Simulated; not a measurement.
# A series in volume scale on YIn3

All results are calculated. Periodic Kohn-Sham DFT of a crystal at fixed atoms, scaled to volume_scale times the given cell; pressure positive in compression, energy less spherical unpolarised free atoms, largest_vzz the field gradient of largest size among the nuclei.

The cell before it is scaled or strained (space group Pm-3m, No. 221):
```
YIn3
1.0
      4.6000     0.0000     0.0000
      0.0000     4.6000     0.0000
      0.0000     0.0000     4.6000
Y In
1 3
Direct
  0.00000 0.00000 0.00000
  0.00000 0.50000 0.50000
  0.50000 0.00000 0.50000
  0.50000 0.50000 0.00000
```

Settings of every row: method all-electron LAPW; functional PBEsol; relativity scalar; k mesh 8x8x8; filling fermi-dirac; smearing width 0.08 eV; basis error target 1 meV/atom; nucleus gaussian.

Atom start moment: 0 on all atoms.

| row | volume scale | V (Å³/atom) | energy less free atoms (eV/atom) | pressure (GPa) |
| --- | --- | --- | --- | --- |
| 1 | 0.94 | 22.874 | -3.9533 | 2.826 |
| 2 | 0.98 | 23.847 | ? | ? |
| 3 | 1 | 24.334 | -3.9592 | -1.276 |
| 4 | 1.01 | 24.577 | -3.9569 | -1.832 |
| 5 | 1.04 | 25.307 | -3.945 | -3.32 |

Question: what energy less free atoms and pressure should row 2 give?

Worked fit of energy less free atoms. Take u = (V_r/V)^(2/3) − 1 with V_r = 24.456 Å³ an atom, which is twice the finite (Eulerian) strain; such expansions in the strain, on which the Birch-Murnaghan equation of state is built, carry the rest volume and the bulk modulus. The shown rows have u = 0.04559, 0.00334, -0.00328, -0.02255. Least squares give energy less free atoms = −3.95815 − 0.3548 × u + 10.115 × u² eV/atom; a straight line predicts inner rows, each left out in turn, worse (root mean square 0.0067 against 4.6e-05 eV/atom). All shown rows lie on it to the printed digit. Its lowest point lies at u = 0.0175, or V = 23.83 Å³ an atom, and the curvature there gives the bulk modulus at fixed shape and fractions, B = (4/9)(1 + u)² E″(u)/V = 62.6 GPa. The withheld row has u = 0.01695, so the fit gives −3.95815 − 0.3548 × (0.01695) + 10.115 × (0.01695)² = -3.9613 eV/atom.

The calculation gave -3.9613 eV/atom. The fit meets it to the printed digit.

Worked fit of pressure. Take u = (V_r/V)^(2/3) − 1 with V_r = 24.456 Å³ an atom, which is twice the finite (Eulerian) strain; such expansions in the strain, on which the Birch-Murnaghan equation of state is built, carry the rest volume and the bulk modulus. The shown rows have u = 0.04559, 0.00334, -0.00328, -0.02255. Least squares give pressure = −1.5595 + 84.068 × u + 265.97 × u² GPa; a straight line predicts inner rows, each left out in turn, worse (root mean square 0.18 against 0.00066 GPa). All shown rows lie on it to the printed digit. The pressure vanishes at u = 0.0176, or V = 23.83 Å³ an atom, and there the bulk modulus at fixed shape and fractions is B = −V dP/dV = (2/3)(1 + u) dP/du = 63.4 GPa. The withheld row has u = 0.01695, so the fit gives −1.5595 + 84.068 × (0.01695) + 265.97 × (0.01695)² = -0.058 GPa.

The calculation gave -0.062 GPa. The fit lies 0.004 GPa (6.5 % of the value, 0.065 % of the column's range) above it; its largest miss of a shown row is 0.000 GPa.

Timing: 5 timed runs behind this (inputs of 4 atoms) took 42 to 65 s of wall time each (median 43 s), on one thread of Arm Neoverse V2. Launch command: `dft run input.yaml --threads 1 --pin off --max-ram 4096MiB --backend cpu --events-out ev --progress --plain --runs-dir out`. The hosts were shared with other jobs. The program was a development build.
